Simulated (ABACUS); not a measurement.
BaO under changes of volume

One of the cells (20.797 Å³/atom); the others are scaled copies at fixed shape and fractional positions:

```xyz
2
Lattice="0.0000 2.7500 2.7500 2.7500 0.0000 2.7500 2.7500 2.7500 0.0000" Properties=species:S:1:pos:R:3 pbc="T T T"
Ba    0.0000    0.0000    0.0000
O     2.7500    2.7500    2.7500
```

| Quantity | Value |
| --- | --- |
| Program | ABACUS 3.10.1 |
| Functional | PBE |
| Potentials or basis | PseudoDojo NC SR 0.4.1 PBE standard |
| Cutoff | 1143 eV |
| Density cutoff | 4572 eV |
| Basis | plane waves |
| k mesh | 8 × 8 × 8 |
| Occupations | fermi-dirac, width 0.05 eV |
| Spin | no spin polarisation |

```csv
volume (Å³/atom),energy over the lowest point (meV/atom),pressure (GPa),gap on the mesh (eV)
19.549,63.17,9.8,1.69
19.965,40.59,7.6,1.78
20.381,23.53,5.6,1.86
20.797,11.42,3.8,1.94
21.213,3.76,2.1,2.01
21.629,?,?,?
22.045,0.00,-0.6,2.13
```

What does the run at 21.629 Å³/atom give?

Energy over the lowest point 0.09 meV/atom; pressure 0.7 GPa; gap on the mesh 2.07 eV.

Worked out: A Birch-Murnaghan fit of order 3 (a polynomial in V^(-2/3)) to the other rows has its minimum at 21.85 Å³/atom with B0 = V·E''(V) = 69 GPa and B' = 4.6. It gives 0.09 meV/atom at 21.629 Å³/atom, against the run's 0.09, and -dE/dV = 0.7 GPa, against 0.7. A parabola through the other rows of the gap, of slope 3.16 eV per unit of ln V (its deformation potential) there, gives 2.07 eV, against the run's 2.07.

Energies are extrapolated to zero smearing.

Caveats: this release of the barium file is off; spin-orbit coupling is left out, which moves the levels of the heavy elements.

A mesh can miss the band edges.

Cost: 7 timed runs behind this (PBE equation of state; inputs of 2 atoms) needed 8.1 to 9.2 s of wall time each (median 8.5 s), on 4 MPI ranks of Intel Xeon Platinum 8488C (Sapphire Rapids). Launch command: `OMP_NUM_THREADS=1 mpirun -np 4 abacus > log`. The hosts were shared with other jobs.
